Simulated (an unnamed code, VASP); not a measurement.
**Cross-check of Ti36HO72 (H transfer from O to O) between VASP and the unnamed code**

Wanted: the spread between two codes on one cell, functional and k mesh. The unnamed-code run is a path of several images between two structures; VASP solves one of them, and the two are compared there.

Method: plane waves, with VASP 6.6.1 beside it; PBEsol, in the unnamed code.

**1. The starting structure**

The cell holds 109 atoms: 36 Ti, 72 O and 1 H. Cell: a = 11.306 Å, b = 11.306 Å, c = 10.944 Å, α = 110.1°, β = 110.1°, γ = 90.0°. It derives from TiO2 (TiO2 (I4_1/amd)). Nearest the centre at fractional (0.625, 0.375, 0.375): O64 at 1.20 Å, O69 at 1.31 Å, Ti18 at 1.60 Å, Ti31 at 1.62 Å, H109 at 1.88 Å, O75 at 2.60 Å, O94 at 2.64 Å, O99 at 2.66 Å. The cell carries charge +1.

**2. The unnamed code: path of images, PBEsol**

The unnamed code runs on its default PAW (the set named soft_2) files.

With cell and atoms fixed, the geometry can't cause a difference; cores, projectors, grids and the points listed under the comparison can.

Input file input.yaml:

```yaml
crystal:
  lattice:
    - [0.0, -11.30637963, 0.0]
    - [11.30637963, 0.0, 0.0]
    - [-3.76879321, 3.76879321, 9.55830747]
  atoms:
    - { symbol: Ti, position: [-0.00152173, -0.00037335, -0.0004066] }
    - { symbol: Ti, position: [0.24855314, 0.08256556, 0.24950344] }
    - { symbol: O, position: [0.32006254, 0.15255405, 0.45727257] }
    - { symbol: O, position: [0.06766536, 0.06803401, 0.20679743] }
    - { symbol: O, position: [0.17912432, 0.0133803, 0.04157802] }
    - { symbol: O, position: [0.26212567, 0.26309914, 0.2912223] }
    - { symbol: Ti, position: [-0.0011732, -0.0006481, 0.49911136] }
    - { symbol: Ti, position: [0.24884859, 0.08195988, 0.74865462] }
    - { symbol: O, position: [0.31757619, 0.15175218, 0.95652883] }
    - { symbol: O, position: [0.06794492, 0.06829036, 0.70621974] }
    - { symbol: O, position: [0.17985117, 0.01341113, 0.54129656] }
    - { symbol: O, position: [0.26257899, 0.26348283, 0.79173625] }
    - { symbol: Ti, position: [-0.0018623, 0.33222999, -0.00144827] }
    - { symbol: Ti, position: [0.24731894, 0.41599278, 0.24960836] }
    - { symbol: O, position: [0.31574732, 0.48478072, 0.45565571] }
    - { symbol: O, position: [0.06725906, 0.40147882, 0.20649446] }
    - { symbol: O, position: [0.17878418, 0.34664671, 0.04104717] }
    - { symbol: O, position: [0.26196937, 0.59671778, 0.29112467] }
    - { symbol: Ti, position: [-0.00173247, 0.33158606, 0.49942521] }
    - { symbol: Ti, position: [0.24914548, 0.41622859, 0.74913935] }
    - { symbol: O, position: [0.31775252, 0.48502933, 0.95643638] }
    - { symbol: O, position: [0.06852471, 0.40245689, 0.70731954] }
    - { symbol: O, position: [0.17904425, 0.34849958, 0.54110574] }
    - { symbol: O, position: [0.26457111, 0.59666583, 0.79146918] }
    - { symbol: Ti, position: [-0.00199198, 0.66595073, -0.00142125] }
    - { symbol: Ti, position: [0.24829463, 0.74918172, 0.24928879] }
    - { symbol: O, position: [0.31975299, 0.81792983, 0.45706109] }
    - { symbol: O, position: [0.0674423, 0.73531972, 0.20603576] }
    - { symbol: O, position: [0.17885122, 0.67995412, 0.04094498] }
    - { symbol: O, position: [0.26233948, 0.93029023, 0.29243061] }
    - { symbol: Ti, position: [-0.00161027, 0.66726332, 0.49959046] }
    - { symbol: Ti, position: [0.24922533, 0.74921067, 0.74927086] }
    - { symbol: O, position: [0.31794568, 0.81830573, 0.9563084] }
    - { symbol: O, position: [0.06857629, 0.73468623, 0.70736014] }
    - { symbol: O, position: [0.17910358, 0.67807876, 0.54116305] }
    - { symbol: O, position: [0.26259151, 0.9299605, 0.79138457] }
    - { symbol: Ti, position: [0.33007331, -0.00082187, -0.0014785] }
    - { symbol: Ti, position: [0.58006711, 0.08109247, 0.24498536] }
    - { symbol: O, position: [0.65060849, 0.15020648, 0.45724017] }
    - { symbol: O, position: [0.40048338, 0.06782971, 0.20624769] }
    - { symbol: O, position: [0.51257152, 0.0141394, 0.04201167] }
    - { symbol: O, position: [0.59303766, 0.26675714, 0.29588421] }
    - { symbol: Ti, position: [0.33203472, -0.00075009, 0.49898915] }
    - { symbol: Ti, position: [0.58148357, 0.08234621, 0.74909553] }
    - { symbol: O, position: [0.65100084, 0.15206494, 0.95702722] }
    - { symbol: O, position: [0.40127848, 0.06848753, 0.70683109] }
    - { symbol: O, position: [0.51326937, 0.01346122, 0.54208245] }
    - { symbol: O, position: [0.59616508, 0.26332611, 0.79157298] }
    - { symbol: Ti, position: [0.32806702, 0.33188714, -0.00282842] }
    - { symbol: Ti, position: [0.57706165, 0.41272042, 0.23959691] }
    - { symbol: O, position: [0.68403792, 0.48783138, 0.46475349] }
    - { symbol: O, position: [0.40042888, 0.40190632, 0.20724434] }
    - { symbol: O, position: [0.51254248, 0.34684608, 0.04191396] }
    - { symbol: O, position: [0.59291625, 0.59621569, 0.29592967] }
    - { symbol: Ti, position: [0.33039658, 0.3326814, 0.49839715] }
    - { symbol: Ti, position: [0.58225507, 0.41694254, 0.75050805] }
    - { symbol: O, position: [0.65009187, 0.48505783, 0.95652063] }
    - { symbol: O, position: [0.40133921, 0.39946003, 0.70526938] }
    - { symbol: O, position: [0.51369745, 0.35433945, 0.53997195] }
    - { symbol: O, position: [0.5971277, 0.59702431, 0.7924137] }
    - { symbol: Ti, position: [0.33015718, 0.66593899, -0.00134969] }
    - { symbol: Ti, position: [0.57999792, 0.74784376, 0.24520125] }
    - { symbol: O, position: [0.65058928, 0.82031935, 0.45725939] }
    - { symbol: O, position: [0.400328, 0.73520807, 0.20621704] }
    - { symbol: O, position: [0.51270966, 0.67992186, 0.0423222] }
    - { symbol: O, position: [0.59620464, 0.92990177, 0.29127136] }
    - { symbol: Ti, position: [0.33045806, 0.66549149, 0.49851451] }
    - { symbol: Ti, position: [0.5824165, 0.74940808, 0.75105] }
    - { symbol: O, position: [0.64998048, 0.81847126, 0.95718527] }
    - { symbol: O, position: [0.40139813, 0.73628512, 0.70532888] }
    - { symbol: O, position: [0.51371482, 0.67173796, 0.5401862] }
[... 7 lines left out ...]
    - { symbol: O, position: [0.93111941, 0.26380237, 0.2922808] }
    - { symbol: Ti, position: [0.66624456, -0.0001087, 0.50102193] }
    - { symbol: Ti, position: [0.91624433, 0.08237144, 0.74952247] }
    - { symbol: O, position: [0.98389764, 0.15190489, 0.95722863] }
    - { symbol: O, position: [0.73478345, 0.06833003, 0.70675559] }
    - { symbol: O, position: [0.84608198, 0.01334256, 0.54159487] }
    - { symbol: O, position: [0.93069048, 0.26318131, 0.79223852] }
    - { symbol: Ti, position: [0.66737876, 0.33195003, -0.00196956] }
    - { symbol: Ti, position: [0.91527238, 0.4160217, 0.2495997] }
    - { symbol: O, position: [0.97507228, 0.48529828, 0.45725364] }
    - { symbol: O, position: [0.73442557, 0.40160841, 0.20618498] }
    - { symbol: O, position: [0.84585151, 0.34712719, 0.04112654] }
    - { symbol: O, position: [0.93140118, 0.59680958, 0.29238789] }
    - { symbol: Ti, position: [0.66350223, 0.32305987, 0.50227846] }
    - { symbol: Ti, position: [0.91656767, 0.41568184, 0.75017489] }
    - { symbol: O, position: [0.9843147, 0.48525823, 0.95673362] }
    - { symbol: O, position: [0.73437681, 0.39849628, 0.70778917] }
    - { symbol: O, position: [0.84667534, 0.34300361, 0.54286791] }
    - { symbol: O, position: [0.92719892, 0.59628518, 0.79012575] }
    - { symbol: Ti, position: [0.66630179, 0.66613886, 8.9e-06] }
    - { symbol: Ti, position: [0.91587466, 0.74922013, 0.2494305] }
    - { symbol: O, position: [0.9854258, 0.81867623, 0.45663892] }
    - { symbol: O, position: [0.73429483, 0.73249137, 0.20731572] }
    - { symbol: O, position: [0.84578613, 0.6803932, 0.04170093] }
    - { symbol: O, position: [0.92787139, 0.92991814, 0.29131437] }
    - { symbol: Ti, position: [0.6634741, 0.67762439, 0.50253919] }
    - { symbol: Ti, position: [0.91661892, 0.7503208, 0.75019931] }
    - { symbol: O, position: [0.9843938, 0.81840974, 0.95669319] }
    - { symbol: O, position: [0.73436399, 0.73911932, 0.70792838] }
    - { symbol: O, position: [0.84670985, 0.68485434, 0.54292825] }
    - { symbol: O, position: [0.93084049, 0.93070929, 0.79229975] }
    - { symbol: H, position: [0.77497918, 0.49192812, 0.47683569] }
total_charge: 1
basis:
  ecutwfc: 420
  xc_grid: 2
hamiltonian:
  xc: pbesol
kpoints:
  mp_grid: { grid: [1, 1, 1], shift: [0.25, 0.25, 0.25] }
scf:
  occupations: { method: fixed }
  max_iter: 100
output:
  forces: true
neb:
  images: 3
  f_tol: 0.04
  climbing: true
  initial_path: idpp
  max_iterations: 45
  order_check: false
  final_atoms:
    - { symbol: Ti, position: [-0.00132213, -0.00096286, -0.00140382] }
    - { symbol: Ti, position: [0.24756573, 0.08277219, 0.24954297] }
[... 3 atom lines left out ...]
    - { symbol: O, position: [0.26132872, 0.26356069, 0.29264204] }
    - { symbol: Ti, position: [-0.00169615, -0.00081963, 0.49889621] }
[... 3 atom lines left out ...]
    - { symbol: O, position: [0.17921857, 0.01268826, 0.54149779] }
[... 2 atom lines left out ...]
    - { symbol: Ti, position: [0.24766446, 0.41554066, 0.24976283] }
[... 2 atom lines left out ...]
    - { symbol: O, position: [0.18056382, 0.34859338, 0.04313433] }
    - { symbol: O, position: [0.26446265, 0.59574898, 0.2909937] }
    - { symbol: Ti, position: [-0.00183464, 0.33241711, 0.49875229] }
    - { symbol: Ti, position: [0.24864729, 0.41642629, 0.75029667] }
[... 5 atom lines left out ...]
    - { symbol: Ti, position: [0.24894618, 0.7489181, 0.24905909] }
[... 2 atom lines left out ...]
    - { symbol: O, position: [0.17944603, 0.68004971, 0.04155541] }
    - { symbol: O, position: [0.26472568, 0.93036122, 0.29100868] }
    - { symbol: Ti, position: [-0.00142911, 0.66590347, 0.49914082] }
    - { symbol: Ti, position: [0.24840639, 0.74882342, 0.74919504] }
[... 2 atom lines left out ...]
    - { symbol: O, position: [0.17921681, 0.68065879, 0.54180925] }
[... 1 atom line left out ...]
    - { symbol: Ti, position: [0.33110906, -0.00090657, -0.00249423] }
[... 2 atom lines left out ...]
    - { symbol: O, position: [0.40316723, 0.07677778, 0.20837459] }
    - { symbol: O, position: [0.51198403, 0.00912455, 0.04052032] }
[... 3 atom lines left out ...]
    - { symbol: O, position: [0.64940701, 0.15210906, 0.95812462] }
[... 2 atom lines left out ...]
    - { symbol: O, position: [0.59636384, 0.26315321, 0.79139425] }
[... 12 atom lines left out ...]
    - { symbol: Ti, position: [0.33131597, 0.66608447, -0.00106912] }
    - { symbol: Ti, position: [0.58168495, 0.74847331, 0.24731635] }
    - { symbol: O, position: [0.65124311, 0.8184598, 0.45706894] }
    - { symbol: O, position: [0.40141042, 0.73477192, 0.20627983] }
    - { symbol: O, position: [0.51302745, 0.67993452, 0.04151052] }
[... 3 atom lines left out ...]
    - { symbol: O, position: [0.65171597, 0.81760674, 0.95597026] }
    - { symbol: O, position: [0.40073516, 0.73549154, 0.7068455] }
    - { symbol: O, position: [0.51218894, 0.68011991, 0.5417056] }
    - { symbol: O, position: [0.59659631, 0.92994427, 0.79149665] }
[... 2 atom lines left out ...]
    - { symbol: O, position: [0.98572414, 0.15157469, 0.4559159] }
    - { symbol: O, position: [0.73427986, 0.06379134, 0.20534246] }
    - { symbol: O, position: [0.84630264, 0.01361868, 0.04078412] }
[... 2 atom lines left out ...]
    - { symbol: Ti, position: [0.91623592, 0.08256657, 0.74942205] }
[... 2 atom lines left out ...]
    - { symbol: O, position: [0.84542224, 0.01590982, 0.54124459] }
[... 1 atom line left out ...]
    - { symbol: Ti, position: [0.66586796, 0.33264389, -0.00164779] }
    - { symbol: Ti, position: [0.91505818, 0.41682292, 0.24898356] }
[... 1 atom line left out ...]
    - { symbol: O, position: [0.73425481, 0.4051386, 0.20524144] }
[... 4 atom lines left out ...]
    - { symbol: O, position: [0.98508095, 0.48500536, 0.95691084] }
    - { symbol: O, position: [0.73405106, 0.40138725, 0.70616907] }
[... 1 atom line left out ...]
    - { symbol: O, position: [0.92894601, 0.59652297, 0.79185989] }
[... 1 atom line left out ...]
    - { symbol: Ti, position: [0.91579708, 0.74906515, 0.24931934] }
    - { symbol: O, position: [0.98282229, 0.81842551, 0.45695272] }
    - { symbol: O, position: [0.7344399, 0.7349368, 0.20651642] }
[... 5 atom lines left out ...]
    - { symbol: O, position: [0.73402845, 0.73435339, 0.70608526] }
    - { symbol: O, position: [0.8455506, 0.67720813, 0.54123046] }
[... 1 atom line left out ...]
    - { symbol: H, position: [0.70646335, 0.25643515, 0.27120019] }
```

Run with:

```console
$ dft run input.yaml --threads 32 --pin off --max-ram 84787MiB --backend cuda --events-out ev --progress --plain --runs-dir out --max-vram 78GiB
```

Numbers of over 12 decimals in the logs are rounded to 6 here.

The program printed:

```text
Warning: neb: disabling space-group detection — the band's intermediate images generally break the endpoint symmetry, so the full k-mesh is solved, and no spatial operation symmetrises the density, except that a semilocal band can use its path's symmetry ahead of convergence
Engine: dft, aarch64-unknown-linux-gnu
Pseudopotentials: kind: paw
Pseudopotential: Ti, paw, valence charge 12, recommended cutoff 420 eV (normal), Ti.paw
Pseudopotential: O, paw, valence charge 6, recommended cutoff 420 eV (normal), O.paw
Pseudopotential: H, paw, valence charge 1, recommended cutoff 420 eV (normal), H.paw
Functional definition: PBEsol
  exchange = pbesol_x
  correlation = pbesol_c
parallel-image band execution: 3 concurrent image workers
NEB image 0
[...]
Crystal: 109 atoms, lattice volume = 1221.879 Å³
Basis set: ecut = 420 eV, 23913 PW (Γ), exchange–correlation on 160×160×150 points (8 copies of the dense FFT grid, shifted against one another)
Bands: 541, of which v1, the nominal top of the filled ones, is band 432 counted from 1 (431 counted from 0)
Symmetry: 1 space group operations
k-points: 1
Non-local potential: Ti, projectors of the file, l = 0: 3, l = 1: 2, l = 2: 3, l = 3: 1
Non-local potential: O, projectors of the file, l = 0: 2, l = 1: 2, l = 2: 1
Non-local potential: H, projectors of the file, l = 0: 2, l = 1: 1
PAW form: soft (Blöchl's): semilocal exchange-correlation on the pseudo side does not see the compensation charge
PAW frozen core: Ti, regenerated for the run's functional, and the local potential with it (the file was generated under x = pbe(κ = 0.804, μ = 0.219515), c = pbe(β = 0.066725))
PAW frozen core: O, regenerated for the run's functional, and the local potential with it (the file was generated under x = pbe(κ = 0.804, μ = 0.219515), c = pbe(β = 0.066725))
PAW one-centre angular grid: Ti, 590 points (default); XC on 64 Gauss nodes
PAW one-centre angular grid: O, 110 points (default); XC on 64 Gauss nodes
PAW one-centre angular grid: H, 110 points (default); XC on 64 Gauss nodes
Initial density: superposition of atomic densities (neutral atoms scaled as one to the charged cell's electrons: chi_scale 0, normalization atom), corrected by the library's trained network
Initial wavefunctions: pseudopotential atomic-orbital guess
[...]
Functional: x = pbesol(κ = 0.804, μ = 0.123457), c = pbesol(β = 0.046)
SCF iter   1: F=—  HF=-129620.873338 eV  |F-HF|=—  |Δ(HF+E_count)|=         —  Δρ=1.54e-2  dr2=2.38e0  ethr=1.77e-3  ⟨swp⟩=3.0  Hψ=1641  notcnv=0  defer=103
preconditioner: auto → Resta (q_TF=auto, 2.575 Å⁻¹)  ε∞=8.0  [insulator: Δε(μ)=2.344 eV  Ē_g=9.622 eV  n_scr=362 (ndim 8)  ℏωp=25.5 eV  f_vac=0.099  ε∞_Penn≈8.0]
SCF iter   2: F=—  HF=-129620.456771 eV  |F-HF|=—  |Δ(HF+E_count)|=   4.17e-1  Δρ=6.78e-3  dr2=4.76e-1  ethr=2.75e-4  ⟨swp⟩=2.0  Hψ=865  notcnv=0  defer=107
[...]
SCF iter  12: F=-129620.379124 eV  HF=-129620.379124 eV  |F-HF|=4.66e-10  |Δ(HF+E_count)|=   1.91e-8  Δρ=1.57e-6  dr2=3.48e-8  ethr=1.16e-11  ⟨swp⟩=4.0  Hψ=1622  notcnv=0
SCF 1 converged in 12 iterations: F = -129620.379124 eV  dr2 = 3.48e-8
  greatest PAW one-centre occupation: 0.999 electrons in one spin orbital (limit 2), on the Ti atom at site 78 (counted from 0), in its partial waves of l = 0
[...]
NSCF: frozen V_eff on 1 k-points
NEB image 4
[...]
preconditioner: auto → Resta (q_TF=auto, 2.575 Å⁻¹)  ε∞=8.0  [insulator: Δε(μ)=2.351 eV  Ē_g=9.622 eV  n_scr=362 (ndim 8)  ℏωp=25.5 eV  f_vac=0.099  ε∞_Penn≈8.0]
[...]
SCF 2 converged in 12 iterations: F = -129620.380097 eV  dr2 = 3.40e-8
  greatest PAW one-centre occupation: 0.999 electrons in one spin orbital (limit 2), on the Ti atom at site 61 (counted from 0), in its partial waves of l = 0
[...]
NSCF: frozen V_eff on 1 k-points
NEB end point (image 0): max|allowed force component| = 5.744e-3 eV/Å (the criterion of neb.relax_end_points is 1.000e-2)
NEB end point (image 4): max|allowed force component| = 7.066e-3 eV/Å (the criterion of neb.relax_end_points is 1.000e-2)
NEB image 1
[...]
SCF 3 converged in 12 iterations: F = -129618.496428 eV  dr2 = 2.42e-8
[...]
NEB image 2
[...]
SCF 4 converged in 12 iterations: F = -129617.194425 eV  dr2 = 4.98e-8
[...]
NEB image 3
[...]
SCF 5 converged in 12 iterations: F = -129618.486987 eV  dr2 = 2.30e-8
[...]
SCF 7 converged in 11 iterations: F = -129618.094613 eV  dr2 = 2.81e-8
[...]
SCF 9 converged in 11 iterations: F = -129619.018392 eV  dr2 = 5.70e-8
[...]
SCF 11 converged in 11 iterations: F = -129618.676087 eV  dr2 = 5.50e-8
[...]
SCF 13 converged in 9 iterations: F = -129618.624692 eV  dr2 = 6.00e-8
[...]
SCF 15 converged in 9 iterations: F = -129619.819819 eV  dr2 = 3.43e-8
[...]
SCF 17 converged in 9 iterations: F = -129619.871117 eV  dr2 = 3.34e-8
[...]
SCF 19 converged in 9 iterations: F = -129618.776682 eV  dr2 = 3.75e-8
[...]
SCF 21 converged in 8 iterations: F = -129619.903178 eV  dr2 = 5.26e-8
[...]
SCF 23 converged in 8 iterations: F = -129619.885252 eV  dr2 = 8.43e-8
[...]
SCF 25 converged in 9 iterations: F = -129618.795110 eV  dr2 = 1.94e-8
[...]
SCF 27 converged in 8 iterations: F = -129619.899160 eV  dr2 = 6.85e-8
[...]
SCF 29 converged in 8 iterations: F = -129619.888000 eV  dr2 = 6.38e-8
[...]
SCF 31 converged in 9 iterations: F = -129618.803244 eV  dr2 = 2.61e-8
[...]
SCF 33 converged in 7 iterations: F = -129619.889492 eV  dr2 = 2.64e-8
[...]
SCF 35 converged in 7 iterations: F = -129619.888553 eV  dr2 = 1.80e-8
[...]
- { symbol: O, position: [0.398184, 0.395794, 0.205684] }
    - { symbol: O, position: [0.507870, 0.346893, 0.034729] }
    - { symbol: O, position: [0.590064, 0.596331, 0.289483] }
    - { symbol: Ti, position: [0.325858, 0.332271, 0.498245] }
    - { symbol: Ti, position: [0.578152, 0.418889, 0.755481] }
    - { symbol: O, position: [0.650279, 0.485635, 0.957319] }
    - { symbol: O, position: [0.399651, 0.400814, 0.707747] }
    - { symbol: O, position: [0.510555, 0.353385, 0.542796] }
    - { symbol: O, position: [0.596159, 0.597595, 0.792674] }
    - { symbol: Ti, position: [0.331871, 0.667415, -0.000763211] }
    - { symbol: Ti, position: [0.581795, 0.752935, 0.247497] }
    - { symbol: O, position: [0.652566, 0.815973, 0.456093] }
    - { symbol: O, position: [0.401599, 0.737521, 0.206409] }
    - { symbol: O, position: [0.513683, 0.680527, 0.042350] }
    - { symbol: O, position: [0.598031, 0.932337, 0.292654] }
    - { symbol: Ti, position: [0.333784, 0.665540, 0.498288] }
    - { symbol: Ti, position: [0.583139, 0.748465, 0.747720] }
    - { symbol: O, position: [0.652067, 0.818345, 0.956428] }
    - { symbol: O, position: [0.402843, 0.736184, 0.704682] }
    - { symbol: O, position: [0.515156, 0.671627, 0.538998] }
    - { symbol: O, position: [0.598336, 0.929279, 0.791543] }
    - { symbol: Ti, position: [0.667642, -0.00140427, -0.000624205] }
    - { symbol: Ti, position: [0.917899, 0.082518, 0.249603] }
    - { symbol: O, position: [0.986657, 0.151493, 0.456420] }
    - { symbol: O, position: [0.736617, 0.064795, 0.206734] }
    - { symbol: O, position: [0.847752, 0.014199, 0.041584] }
    - { symbol: O, position: [0.925703, 0.263754, 0.291924] }
    - { symbol: Ti, position: [0.666524, -0.00449728, 0.501386] }
    - { symbol: Ti, position: [0.916597, 0.081641, 0.749221] }
    - { symbol: O, position: [0.986720, 0.150772, 0.956383] }
    - { symbol: O, position: [0.735203, 0.068249, 0.706597] }
    - { symbol: O, position: [0.845984, 0.014126, 0.540753] }
    - { symbol: O, position: [0.930613, 0.263058, 0.792169] }
    - { symbol: Ti, position: [0.668387, 0.330525, -0.002548] }
    - { symbol: Ti, position: [0.911968, 0.416381, 0.249311] }
    - { symbol: O, position: [0.980544, 0.484577, 0.456214] }
[...]
- { symbol: Ti, position: [0.662755, 0.327496, 0.518396] }
    - { symbol: Ti, position: [0.919297, 0.416981, 0.751412] }
[...]
- { symbol: Ti, position: [0.667086, 0.667873, 0.000656974] }
    - { symbol: Ti, position: [0.916886, 0.749385, 0.249879] }
    - { symbol: O, position: [0.985441, 0.818439, 0.456683] }
    - { symbol: O, position: [0.735224, 0.734803, 0.207736] }
    - { symbol: O, position: [0.846802, 0.680163, 0.042194] }
    - { symbol: O, position: [0.930805, 0.929714, 0.291407] }
    - { symbol: Ti, position: [0.668865, 0.662498, 0.498464] }
    - { symbol: Ti, position: [0.917528, 0.749542, 0.749428] }
    - { symbol: O, position: [0.985173, 0.818438, 0.956448] }
    - { symbol: O, position: [0.735078, 0.732301, 0.703798] }
    - { symbol: O, position: [0.848107, 0.683217, 0.541578] }
    - { symbol: O, position: [0.929905, 0.929638, 0.791585] }
    - { symbol: H, position: [0.689424, 0.374194, 0.374042] }
```

It took 18 s on 1 × NVIDIA GB200 (shared by up to 2 runs) with 32 threads of Arm Neoverse V2, shared host; peak memory 2.4 GiB.

(Continued in part 2 of 2.)

[Lines on the potential files, build, host, timing and source positions are cut from VASP's logs without a mark.]

[Logs are printed without paths, hosts, clocks, repeated set-up lines and the standing remarks that a program may print on its own settings, such as how far it seeks lower states.]

[Hosts, paths, dates, database ids (printed as entryN), source tags and the programs' standing remarks are cut or masked in the printed files.]

[VASP runs that did not converge can be left out without a line of their own.]
